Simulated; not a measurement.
Electron masses and the choice of a transistor channel

Plane-wave DFT, PBE, scalar-relativistic PAW potentials, cutoff 420 eV, no spin-orbit coupling; no spin polarisation. Relaxed crystals whose conduction band edge is a single valley at Γ; masses by central differences along the Cartesian axes of the standard setting.

| crystal | gap (eV) | gap kind | m_x | m_y | m_z (mₑ) |
| --- | --- | --- | --- | --- | --- |
| TiO₂ (P4_2/mnm) | 1.86 | direct | 1.16 | 1.16 | 0.577 |
| Ga₂O₃ (C2/m) | 2.01 | indirect | 0.22 | 0.231 | 0.211 |
| AlN (P6_3mc) | 4.03 | direct | 0.296 | 0.296 | 0.282 |
| GeS₂ (Fdd2) | 2.21 | indirect | 0.271 | 1.19 | 0.392 |
| ZnSe (F-43m) | 1.15 | direct | 0.0906 | 0.0906 | 0.0906 |

**Question.** Take a film 3 nm thick, normal along z, current along x, at 300 K. Work out the injection velocity, the density-of-states capacitance and the confinement shift.

**Answer.** For a non-degenerate gas v_T = √(2k_BT/πm_x) = 5.38×10⁶ cm/s ÷ √(m_x/mₑ); one valley with both spins has C_Q = e²√(m_x m_y)/πħ² = 66.9 μF/cm² × √(m_x m_y)/mₑ; hard walls lift the first subband by ħ²π²/(2m_z t²) = 376 meV nm² ÷ (t² m_z/mₑ).
```tsv
crystal	v_T (10⁷ cm/s)	C_Q (μF/cm²)	shift (meV)
TiO₂ (P4_2/mnm)	0.50	77.6	72
Ga₂O₃ (C2/m)	1.15	15.1	198
AlN (P6_3mc)	0.99	19.8	148
GeS₂ (Fdd2)	1.03	38.0	107
ZnSe (F-43m)	1.79	6.1	461
```

**Question.** With a gate oxide of 1 nm equivalent thickness (3.45 μF/cm²), which gives the most current per gate overdrive in the ballistic limit?

**Answer.** The gate capacitance is the series value C_G = 1/(1/C_ox + 1/C_Q), and the current goes as C_G v_T: ZnSe (F-43m) 1.00, GeS₂ (Fdd2) 0.83, Ga₂O₃ (C2/m) 0.82, AlN (P6_3mc) 0.74, TiO₂ (P4_2/mnm) 0.42 (relative). For an isotropic mass C_G v_T peaks where C_Q = C_ox, at about 0.05 mₑ. The lightest mass wins here, since its C_Q of 6.1 μF/cm² costs less than its speed gains. C_Q is the degenerate value and v_T the non-degenerate one; at high drain bias only forward-going states fill, which halves C_Q, while degeneracy raises the velocity, so values within about 10 % of each other aren't ranked. Scattering and the charge centroid are left out, and so are side valleys, which confinement lifts less and can make the lowest. Members with gaps over 3 eV here are hard to dope and contact. In oxides whose conduction band is of d states, electrons tend to self-trap as polarons, and the band mass says little. Where the shift is over a third of the gap (ZnSe (F-43m)) the band isn't parabolic that far up, so the true shift is smaller and the mass larger. Semilocal functionals give gaps too small and so, as a rule, masses too light.

Cost: about 57 core-minutes for the runs cited, on Arm Neoverse V2, Intel Xeon Platinum 8488C (Sapphire Rapids), Intel Xeon Processor @ 2.70GHz and other processors (shared hosts).